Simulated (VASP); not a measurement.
# TlIO3 in VASP: how settings move the PBE single point

The PBE single point of TlIO3 in the database structure, under -1.2 % equal strain in all directions is repeated with altered inputs. Which of them can be trusted?

Code: VASP 6.6.1. PAW datasets, plane waves. Computed at 0 K without zero-point motion; spin polarisation is off (in the reference).

## Step 1: The system as given

The cell comes from an earlier relaxation with r2SCAN+rVV10 in another program, then strained, with the atoms relaxed again. Some of the altered inputs switch spin polarisation on.

Space group R3m (No. 160), trigonal; a = 6.183 Å, c = 7.768 Å in the conventional setting, 17.15 Å³ an atom. Tl has 9 O at 2.93–3.13 Å; I has 3 O at 1.82 Å; O has 1 I at 1.82 Å.

The structure in full:

```cif
data_structure
_symmetry_space_group_name_H-M 'P 1'
_symmetry_Int_Tables_number 1
_cell_length_a 4.4101
_cell_length_b 4.4101
_cell_length_c 4.4101
_cell_angle_alpha 89.018
_cell_angle_beta 89.018
_cell_angle_gamma 89.018
_cell_volume 85.73
loop_
_atom_site_label
_atom_site_type_symbol
_atom_site_fract_x
_atom_site_fract_y
_atom_site_fract_z
_atom_site_occupancy
Tl1 Tl 0.00032 0.00032 0.00032 1
I1 I 0.50032 0.50032 0.50032 1
O1 O 0.91139 0.46284 0.46284 1
O2 O 0.46284 0.91139 0.46284 1
O3 O 0.46284 0.46284 0.91139 1
```

## Step 2: The reference run

Contents of INCAR:

```
ENCUT = 520.000000
SIGMA = 0.020000
EDIFF = 1.00e-07
GGA = PE
PREC = Accurate
IBRION = -1
ISIF = 2
ISMEAR = -1
NBANDS = 27
NELM = 120
NSW = 0
LASPH = .TRUE.
LCHARG = .TRUE.
LELF = .TRUE.
LWAVE = .FALSE.
LREAL = .FALSE.
```

Contents of KPOINTS:

```
KPOINTS created by Atomic Simulation Environment
0
Gamma
6 6 6
0 0 0
```

Contents of POSCAR:

```
Tl I  O
 1.0000000000000000
     3.0915372312704350    1.7848998527004025    2.5894158399885114
    -3.0915372312704350    1.7848998527004025    2.5894158399885114
     0.0000000000000000   -3.5697997053508050    2.5894158400229768
 Tl  I   O
   1   1   3
Cartesian
 -0.0000000000000000  0.0000000000000159  0.0024688054446711
 -0.0000000000000000  0.0000000000250157  3.8865790067012993
  1.3867061209673768  0.8006151522580340  4.7569281640827406
 -1.3867061209673766  0.8006151522580340  4.7569281640827406
  0.0000000000000001 -1.6012303044242153  4.7569281640982002
```

A file KPOINTS_OPT adds named points for the levels; it doesn't enter the self-consistent loop.

Potentials: the recommended PBE PAW datasets, 38 valence electrons.

On the command line:

```console
> mpirun -np 1 vasp_std
```

The closing lines of the self-consistent loop in OSZICAR:

```text
DAV:  16    -0.212316173328E+02   -0.39243E-06   -0.83254E-07  1887   0.531E-03    0.241E-02
DAV:  17    -0.212316176290E+02   -0.29624E-06   -0.22253E-08  1023   0.906E-04    0.879E-03
DAV:  18    -0.212316177017E+02   -0.72654E-07   -0.16257E-08   975   0.769E-04
   1 F= -.21231618E+02 E0= -.21231618E+02  d E =-.338412E-11
```

Wall time 95 s (1 MPI rank of Intel Xeon Platinum 8488C, shared host); peak memory 0.26 GiB.

Values of the reference: energy (σ→0) -21.2316 eV, pressure 6.24 GPa, gap on the mesh 2.48 eV.

## Step 3: Altered input 1

Contents of INCAR:

```
ENCUT = 520.000000
SIGMA = 0.020000
GGA = PE
IBRION = -1
ISIF = 2
ISMEAR = -1
NBANDS = 27
NELM = 120
NSW = 0
LASPH = .TRUE.
LCHARG = .FALSE.
LWAVE = .FALSE.
LREAL = .FALSE.
EDIFF = 1e-05
PREC = Medium
```

KPOINTS is that of step 2.

POSCAR is that of step 2.

On the command line:

```console
> mpirun -np 1 vasp_std
```

Printed to the terminal (iteration lines stand in OSZICAR):

```text
POSCAR found type information on POSCAR TlI O
 POSCAR found :  3 types and       5 ions
 LDA part: xc-table for (Slater+PW92), standard interpolation
 POSCAR, INCAR and KPOINTS ok, starting setup
 FFT: planning ... GRIDC
 FFT: planning ... GRID_SOFT
 FFT: planning ... GRID
 WAVECAR not read
 entering main loop
```

OSZICAR:

```text
N       E                     dE             d eps       ncg     rms          rms(c)
DAV:   1     0.229453494035E+03    0.22945E+03   -0.19846E+04  1776   0.129E+03
DAV:   2    -0.139648015631E+02   -0.24342E+03   -0.23661E+03  2154   0.299E+02
DAV:   3    -0.271877220376E+02   -0.13223E+02   -0.13139E+02  1954   0.683E+01
DAV:   4    -0.273149446652E+02   -0.12722E+00   -0.12716E+00  1900   0.740E+00
DAV:   5    -0.273167103381E+02   -0.17657E-02   -0.17656E-02  1998   0.858E-01    0.341E+01
DAV:   6    -0.213083367053E+02    0.60084E+01   -0.22664E+01  1818   0.300E+01    0.147E+01
DAV:   7    -0.212718765834E+02    0.36460E-01   -0.22516E+00  1821   0.853E+00    0.145E+01
DAV:   8    -0.212477916161E+02    0.24085E-01   -0.97045E-02  1947   0.194E+00    0.103E+01
DAV:   9    -0.212352477358E+02    0.12544E-01   -0.57549E-02  2052   0.163E+00    0.104E+00
DAV:  10    -0.212326229685E+02    0.26248E-02   -0.11747E-02  1857   0.655E-01    0.161E+00
DAV:  11    -0.212327188706E+02   -0.95902E-04   -0.12638E-03  1924   0.204E-01    0.967E-01
DAV:  12    -0.212328074285E+02   -0.88558E-04   -0.11591E-04  1916   0.629E-02    0.327E-01
DAV:  13    -0.212327774366E+02    0.29992E-04   -0.81417E-05  1871   0.635E-02    0.391E-02
DAV:  14    -0.212327775634E+02   -0.12679E-06   -0.10863E-05  1281   0.185E-02
   1 F= -.21232778E+02 E0= -.21232778E+02  d E =-.346932E-11
```

Parts of OUTCAR:

```text
k-points           NKPTS =     32   k-points in BZ     NKDIM =     32   number of bands    NBANDS=     27

   NELECT =      38.0000    total number of electrons

   dimension x,y,z NGX =    28 NGY =   28 NGZ =   28
   dimension x,y,z NGXF=    36 NGYF=   36 NGZF=   36

  energy-cutoff  :      520.00
  volume of cell :       85.73
      direct lattice vectors                 reciprocal lattice vectors
     3.091537231  1.784899853  2.589415840     0.161731838  0.093375920  0.128729163
    -3.091537231  1.784899853  2.589415840    -0.161731838  0.093375920  0.128729163
     0.000000000 -3.569799705  2.589415840     0.000000000 -0.186751841  0.128729163

 k-points in reciprocal lattice and weights: KPOINTS created by Atomic Simulation Env
   0.00000000  0.00000000  0.00000000       0.005
   0.16666667  0.00000000 -0.00000000       0.028
   0.33333333  0.00000000 -0.00000000       0.028
   0.50000000  0.00000000  0.00000000       0.014
   0.16666667  0.16666667 -0.00000000       0.028
   0.33333333  0.16666667 -0.00000000       0.056
   0.50000000  0.16666667 -0.00000000       0.056
  -0.33333333  0.16666667  0.00000000       0.056
[... 24 more k-points ...]

 E-fermi :   4.2796

 k-point     1 :       0.0000    0.0000    0.0000
  band No.  band energies     occupation
      1     -16.5605      2.00000
      2     -13.4130      2.00000
      3     -13.4130      2.00000
      4      -5.4010      2.00000
      5      -5.2197      2.00000
      6      -5.2197      2.00000
      7      -5.1702      2.00000
      8      -5.1702      2.00000
      9      -5.1657      2.00000
     10      -2.6452      2.00000
     11      -2.6274      2.00000
     12      -2.6274      2.00000
     13       0.8275      2.00000
     14       2.0153      2.00000
     15       2.0153      2.00000
     16       2.2386      2.00000
     17       2.2386      2.00000
     18       2.2433      2.00000
     19       2.5435      2.00000
     20      10.6310      0.00000
     21      10.7836      0.00000
     22      10.7836      0.00000
     23      11.1574      0.00000
     24      11.2522      0.00000
     25      11.2522      0.00000
     26      13.9032      0.00000
     27      13.9032      0.00000

[... the tables of k-points 2 to 32 left out ...]

  Total        3.5095942      3.5095942      2.9213404      0.0000000     -0.0000000     -0.0000000
  in kB       65.5882583     65.5882583     54.5948110      0.0000000     -0.0000000     -0.0000000
  external PRESSURE =      61.9237758 kB  Pullay stress =       0.0000000 kB

 POSITION                                       TOTAL-FORCE (eV/Angst)
 -----------------------------------------------------------------------------------
      0.00000      0.00000      0.00247         0.000000     -0.000000     -0.028346
      0.00000      0.00000      3.88658         0.000000     -0.000000     -0.809684
      1.38671      0.80062      4.75693         0.450440      0.260062      0.279343
     -1.38671      0.80062      4.75693        -0.450440      0.260062      0.279343
      0.00000     -1.60123      4.75693         0.000000     -0.520124      0.279343
 -----------------------------------------------------------------------------------
    total drift:                                0.000000      0.000284     -0.014095

  FREE ENERGIE OF THE ION-ELECTRON SYSTEM (eV)
  ---------------------------------------------------
  free  energy   TOTEN  =       -21.2327775634 eV

  energy  without entropy=      -21.2327775634  energy(sigma->0) =      -21.23277756
```

Wall time 31 s (1 MPI rank of Intel Xeon Platinum 8488C, shared host); peak memory 0.18 GiB.

Changed: EDIFF = 1e-05, PREC = Medium. The run ends normally. Against the reference the energy moves by -0.2 meV/atom.

## Step 4: Altered input 2

Contents of INCAR:

```
ENCUT = 520.000000
SIGMA = 0.020000
EDIFF = 1.00e-07
GGA = PE
PREC = Accurate
IBRION = -1
ISIF = 2
ISMEAR = -1
NBANDS = 27
NSW = 0
LASPH = .TRUE.
LCHARG = .FALSE.
LWAVE = .FALSE.
LREAL = .FALSE.
ISPIN = 2
MAGMOM = 2 -2 -2 -2 -2
NELM = 88
```

KPOINTS is that of step 2.

POSCAR is that of step 2.

On the command line:

```console
> mpirun -np 1 vasp_std
```

Printed to the terminal (iteration lines stand in OSZICAR):

```text
POSCAR found type information on POSCAR TlI O
 POSCAR found :  3 types and       5 ions
 LDA part: xc-table for (Slater+PW92), standard interpolation
 POSCAR, INCAR and KPOINTS ok, starting setup
 FFT: planning ... GRIDC
 FFT: planning ... GRID_SOFT
 FFT: planning ... GRID
 WAVECAR not read
 entering main loop
```

OSZICAR:

```text
N       E                     dE             d eps       ncg     rms          rms(c)
DAV:   1     0.236509379731E+03    0.23651E+03   -0.19696E+04  3520   0.130E+03
DAV:   2    -0.790285389231E+01   -0.24441E+03   -0.23719E+03  4343   0.299E+02
DAV:   3    -0.213565230390E+02   -0.13454E+02   -0.13371E+02  3940   0.687E+01
DAV:   4    -0.214854848478E+02   -0.12896E+00   -0.12888E+00  3921   0.743E+00
DAV:   5    -0.214872340181E+02   -0.17492E-02   -0.17491E-02  3885   0.851E-01    0.410E+01
DAV:   6    -0.208886703017E+02    0.59856E+00   -0.23809E+01  3642   0.325E+01    0.166E+01
DAV:   7    -0.212538971816E+02   -0.36523E+00   -0.32426E+00  3638   0.104E+01    0.148E+01
DAV:   8    -0.212407182495E+02    0.13179E-01   -0.11847E-01  3785   0.222E+00    0.100E+01
DAV:   9    -0.212316929766E+02    0.90253E-02   -0.36922E-02  3959   0.144E+00    0.353E+00
DAV:  10    -0.212310895015E+02    0.60348E-03   -0.11157E-02  3912   0.573E-01    0.131E+00
DAV:  11    -0.212315729720E+02   -0.48347E-03   -0.23661E-03  3807   0.295E-01    0.573E-01
DAV:  12    -0.212315931565E+02   -0.20185E-04   -0.40206E-04  3946   0.104E-01    0.192E-01
DAV:  13    -0.212316157517E+02   -0.22595E-04   -0.39226E-05  4004   0.365E-02    0.360E-02
DAV:  14    -0.212316159749E+02   -0.22316E-06   -0.76436E-06  3934   0.183E-02    0.341E-02
DAV:  15    -0.212316174466E+02   -0.14716E-05   -0.23760E-06  3780   0.995E-03    0.232E-02
DAV:  16    -0.212316176808E+02   -0.23420E-06   -0.13607E-06  3735   0.782E-03    0.709E-03
DAV:  17    -0.212316176814E+02   -0.64620E-09   -0.16831E-07  2792   0.276E-03
   1 F= -.21231618E+02 E0= -.21231618E+02  d E =-.338965E-11  mag=    -0.0000
```

OUTCAR, selected sections:

```text
k-points           NKPTS =     32   k-points in BZ     NKDIM =     32   number of bands    NBANDS=     27

   NELECT =      38.0000    total number of electrons

   dimension x,y,z NGX =    36 NGY =   36 NGZ =   36
   dimension x,y,z NGXF=    72 NGYF=   72 NGZF=   72

  energy-cutoff  :      520.00
  volume of cell :       85.73
      direct lattice vectors                 reciprocal lattice vectors
     3.091537231  1.784899853  2.589415840     0.161731838  0.093375920  0.128729163
    -3.091537231  1.784899853  2.589415840    -0.161731838  0.093375920  0.128729163
     0.000000000 -3.569799705  2.589415840     0.000000000 -0.186751841  0.128729163

 k-points in reciprocal lattice and weights: KPOINTS created by Atomic Simulation Env
   0.00000000  0.00000000  0.00000000       0.005
   0.16666667  0.00000000 -0.00000000       0.028
   0.33333333  0.00000000 -0.00000000       0.028
   0.50000000  0.00000000  0.00000000       0.014
   0.16666667  0.16666667 -0.00000000       0.028
   0.33333333  0.16666667 -0.00000000       0.056
   0.50000000  0.16666667 -0.00000000       0.056
  -0.33333333  0.16666667  0.00000000       0.056
[... 24 more k-points ...]

 E-fermi :   4.2795

 k-point     1 :       0.0000    0.0000    0.0000
  band No.  band energies     occupation
      1     -16.5609      1.00000
      2     -13.4140      1.00000
      3     -13.4140      1.00000
      4      -5.4014      1.00000
      5      -5.2193      1.00000
      6      -5.2193      1.00000
      7      -5.1700      1.00000
      8      -5.1700      1.00000
      9      -5.1655      1.00000
     10      -2.6454      1.00000
     11      -2.6279      1.00000
     12      -2.6279      1.00000
     13       0.8275      1.00000
     14       2.0143      1.00000
     15       2.0143      1.00000
     16       2.2376      1.00000
     17       2.2376      1.00000
     18       2.2423      1.00000
     19       2.5425      1.00000
     20      10.6312      0.00000
     21      10.7831      0.00000
     22      10.7831      0.00000
     23      11.1570      0.00000
     24      11.2522      0.00000
     25      11.2522      0.00000
     26      13.9032      0.00000
     27      13.9032      0.00000

[... the tables of k-points 2 to 32 left out ...]

  Total        3.5320845      3.5320845      2.9502525      0.0000000     -0.0000000      0.0000000
  in kB       66.0085639     66.0085639     55.1351276      0.0000000     -0.0000000      0.0000000
  external PRESSURE =      62.3840851 kB  Pullay stress =       0.0000000 kB

 POSITION                                       TOTAL-FORCE (eV/Angst)
 -----------------------------------------------------------------------------------
      0.00000      0.00000      0.00247        -0.000000     -0.000000     -0.031179
      0.00000      0.00000      3.88658        -0.000000     -0.000000     -0.809728
      1.38671      0.80062      4.75693         0.449898      0.259749      0.280302
     -1.38671      0.80062      4.75693        -0.449898      0.259749      0.280302
      0.00000     -1.60123      4.75693        -0.000000     -0.519498      0.280302
 -----------------------------------------------------------------------------------
    total drift:                                0.000000     -0.000000      0.000678

  FREE ENERGIE OF THE ION-ELECTRON SYSTEM (eV)
  ---------------------------------------------------
  free  energy   TOTEN  =       -21.2316176814 eV

  energy  without entropy=      -21.2316176814  energy(sigma->0) =      -21.23161768
```

It took 2.3 min on 1 MPI rank of Intel Xeon Platinum 8488C, shared host; peak memory 0.3 GiB.

Changed: ISPIN = 2, MAGMOM = 2 -2 -2 -2 -2, NELM = 88. The run ends normally. Against the reference the energy moves by less than 0.1 meV/atom. The run starts with moments and ends with 0.00 μB a cell; with opposed starts a zero total doesn't show whether local moments remain.

## Step 5: All runs together

| run | changed | ending | energy change (meV/atom) | pressure (GPa) | gap on the mesh (eV; negative: overlap) | electronic steps | time | usable |
| --- | --- | --- | --- | --- | --- | --- | --- | --- |
| ref. | – | converged | 0 | 6.2 | 2.48 | 18 | 95 s | yes |
| 1 | EDIFF = 1e-05, PREC = Medium | converged | -0.2 | 6.2 | 2.48 | 14 | 31 s | yes |
| 2 | ISPIN = 2, MAGMOM = 2 -2 -2 -2 -2, NELM = 88 | converged | 0.0 | 6.2 | – | 17 | 2.3 min | yes |

**Reading.** Of 2 altered inputs, 2 gave usable results. Among the usable ones with comparable energies, «EDIFF = 1e-05, PREC = Medium» moves the energy most, by -0.2 meV/atom.

Spin-orbit coupling is left out, though the cell holds I, Tl; it can move the gap.
